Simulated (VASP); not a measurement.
ZrS, 2 atoms in the cell. It takes space group Fm-3m (No. 225, cubic). Conventional cell: a = 5.250 Å, b = 5.250 Å, c = 5.250 Å, α = 90.00°, β = 90.00°, γ = 90.00°. Zr (site symmetry m-3m) has 6 S at 2.62 Å as nearest neighbours. S (site symmetry m-3m) has 6 Zr at 2.62 Å as nearest neighbours. 

- Program: VASP 6.6.1
- Task: relaxation of cell and atoms
- Functional: RPBE
- Potentials or basis: VASP PAW PBE potentials, release 64 (Zr_sv, S)
- Cutoff: 600 eV
- k mesh: 9 × 9 × 9
- Occupations: fermi-dirac, width 0.05 eV
- Spin: no spin polarisation
- Further INCAR settings: ALGO = Fast; EDIFF = 1e-07; IBRION = 2; EDIFFG = -0.01; NSW = 40; ISIF = 3

Potentials or basis: VASP PAW PBE potentials, release 64 (Zr_sv, S).

Command:

```bash
$ cat potpaw_PBE.64/Zr_sv/POTCAR potpaw_PBE.64/S/POTCAR > POTCAR
$ mpirun -np 1 vasp_std > vasp.out
```

Hardware: 1 thread of Intel(R) Xeon(R) 6975P-C (Granite Rapids) (shared host).

Q: How long does it take, and how much memory?

A: It took 57 s on 1 thread of Intel(R) Xeon(R) 6975P-C (Granite Rapids), on a shared host, peak memory 0.18 GiB. Counts: scf iterations 59, k points 35, ion steps 3.
